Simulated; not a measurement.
What DFT gives for LaN

```
N La
1.0
     0.00000    2.66846    2.66846
     2.66846    0.00000    2.66846
     2.66846    2.66846    0.00000
N La
1 1
Direct
  0.50000 0.50000 0.50000
  0.00000 0.00000 0.00000
```

Method: r2SCAN, no spin polarisation; PAW, plane waves to 500 eV, 11×11×11 Γ-centred mesh, fermi-dirac occupations (width 0.1 eV), atoms fixed.

Problem. Describe some of the short contacts.

Solution. N–La at 2.67 Å: least valence density 0.29 e/Å³ and ELF 0.17 there. These are pseudo-fields; inside the PAW spheres they differ from the all-electron ones.

Problem. Which orbitals make up the band edges?

Solution. Within 0.7 eV of the edges, the states project mainly on N p (72 %) and La d (16 %) below the gap and on La d (83 %) above it.

Problem. What is the band gap?

Solution. The gap is 0.31 eV, direct at the points sampled. A semilocal functional usually gives too small a gap.

Problem. What is the formation energy?

Solution. -1.52 eV an atom against the elements' usual phases (free molecules for gases, crystals otherwise, with no correction for O₂ or N₂), so it is bound against them; other compounds may still compete. Relaxing would lower it.

Problem. Give the Bader charges.

Solution. Bader charges in e: La +1.82, N -1.82. In the mean La gives up most and N takes most.

Problem. Is the cell too large or too small?

Solution. The pressure is -2.3 GPa (compression positive), so with the atoms held at these fractions the cell would first shrink.

Origin: a database entry at a rescaled volume. Caveats: f levels without a U or exact exchange are poorly placed.

The run behind this (2 atoms in its input) took 13 s of wall time on one thread (processor not recorded). The program was a development build.
